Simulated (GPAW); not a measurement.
# LaS in GPAW: convergence with k mesh

LaS:

```xyz
2
Lattice="0.0000 2.9270 2.9270 2.9270 0.0000 2.9270 2.9270 2.9270 0.0000" Properties=species:S:1:pos:R:3 pbc="T T T"
La    0.0000    0.0000    0.0000
S     2.9270    2.9270    2.9270
```

| Item | Value |
| --- | --- |
| Program | GPAW 26.7.0 |
| Task | convergence study |
| Functional | PBE |
| Potentials or basis | GPAW PAW data sets (gpaw-data 1.2.1) |
| Cutoff | 800 eV |
| Basis | pw |
| k mesh | 2 × 2 × 2 |
| Occupations | fermi-dirac, width 0.05 eV |
| Spin | no spin polarisation |

These are the settings of the first run; the series varies k mesh, with any setting tied to it.

Hardware: 1 thread of Arm Neoverse V2, with other jobs on the host.

```csv
k mesh,"energy less the tightest run, at zero smearing (meV/atom)",pressure (GPa),SCF cycles,CPU time (s),peak memory (GiB)
2 × 2 × 2,-133.34,0.66,9,5.8,0.19
3 × 3 × 3,70.88,2.10,9,6.5,0.19
4 × 4 × 4,0.11,1.38,9,9.6,0.19
5 × 5 × 5,-6.43,1.32,9,11,0.19
6 × 6 × 6,-13.18,1.23,9,16,0.2
7 × 7 × 7,5.86,1.40,9,19,0.2
9 × 9 × 9,-4.31,1.29,9,31,0.22
11 × 11 × 11,0.00,1.34,9,47,0.26
```

Against the tightest run, the pressure stays within 0.1 GPa from 7 × 7 × 7 on. Not settled before the last step: the energy (to 1 meV/atom). Meshes of other sizes hit other points, so gaps and Fermi surfaces needn't settle smoothly. The tightest run that finished is the yardstick and may itself not be fully converged.

Caveat, for the tightest run too: one-centre terms of the f shell are cut off. Spin-orbit coupling is left out, which matters for the levels of La.
